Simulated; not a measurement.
Theory: DFT PBE, scalar-relativistic, plane waves, PAW. All cells share a 420 eV cutoff and Γ-centred k meshes spaced at most about 0.3 Å⁻¹ (about 0.25 or finer for metals, 2π included). No spin polarisation.

Each guess is relaxed in cell and atoms at zero pressure, on a coarse mesh first where it starts far from rest and then on a converged one. The steps can't lower the symmetry of the start, but it can rise. Energies are static (0 K, no zero-point motion).

This guess for SnP3 isn't its lowest structure:

```
CELL_PARAMETERS angstrom
5.55363 0.00000 0.00000
-2.77682 4.80959 0.00000
0.00000 0.00000 3.84913
ATOMIC_POSITIONS crystal
Sn 0.33333 0.66667 0.50000
P 0.82140 0.17860 0.00000
P 0.82140 0.64280 0.00000
P 0.35720 0.17860 0.00000
```

Question: What does it relax into?

Answer: P-6m2 at 25.7 Å³/atom → P-6m2 at 22.4 Å³/atom. Conventional cell: a = 5.705 Å, c = 3.182 Å. Around Sn lie 2 Sn at 3.18 Å and 12 P at 3.29 Å; around P lie 2 P at 2.18 Å, 2 P at 3.18 Å and 4 Sn at 3.29 Å.

Space group P-6m2 (No. 187). a = 5.705 Å, b = 5.705 Å, c = 3.182 Å, α = 90.00°, β = 90.00°, γ = 120.00°
```
atom  site  symmetry       x       y       z
  Sn    1b      -6m2  0.0000  0.0000  0.5000
   P    3j       mm2  0.4609  0.5391  0.0000
```

Question: How far does this end lie above the lowest form of SnP3 relaxed in the same way, and what is that form?

Answer: It lies 0.42 eV/atom above the lowest of the 9 forms computed, a structure that the Crystallography Open Database (COD) lists. Space group R-3m (No. 166), trigonal, a = 7.443 Å, c = 10.829 Å. Sn has 3 P at 2.71 Å and 3 P at 2.97 Å; around P lie 2 P at 2.24 Å, 1 Sn at 2.71 Å and 1 Sn at 2.97 Å. That form has 21.6 Å³/atom and no gap on its mesh, nor has the guess's end. Counting P atoms around Sn (those within 1.25 times the shortest such distance or 1.15 times the sum of covalent radii, 1.27 where that leaves under three; a plus sign parts nearer from farther groups; the shortest distance is added where it exceeds 1.18 times the sum of covalent radii), the guess's end has Sn 12 from 3.3 Å and the lowest form has Sn 3+3. The guess's end and the lowest form both hold P–P units of three or more atoms.

In P-6m2 an odd number of electrons in the primitive cell allows no gap without spin; a larger cell or a magnetic state could open one. Some candidate types were left out of the draw beforehand, so a known form may be missing.
